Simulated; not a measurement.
Wires are cut from relaxed bulk ScS (Fm-3m, 17.76 Å³/atom, gap on the mesh 0.00 eV); atoms and period are relaxed, and energies count from that bulk.

All numbers below come from DFT PBE, scalar-relativistic, plane waves, PAW.

Cutoff 420 eV, Gaussian smearing of 0.05 eV, energies at zero smearing, symmetry of each start kept, no spin polarisation.

```tsv
start	atoms	k mesh	excess energy (eV per host atom)	line energy (eV/Å)	period (Å)	gap on the mesh (eV)	highest filled level or Fermi level under vacuum (eV)
[001] wire, 12 host atoms a period	12	1×1×7	0.574	1.408	4.896	0	3.31
[001] wire, 16 host atoms a period	16	1×1×7	0.338	1.089	4.962	0	2.80
```

Each run keeps its start's symmetry and one magnetic start, so lower states can exist.

Cost: 2 runs of about 14 core-minutes in all, on Arm Neoverse V1 (shared hosts).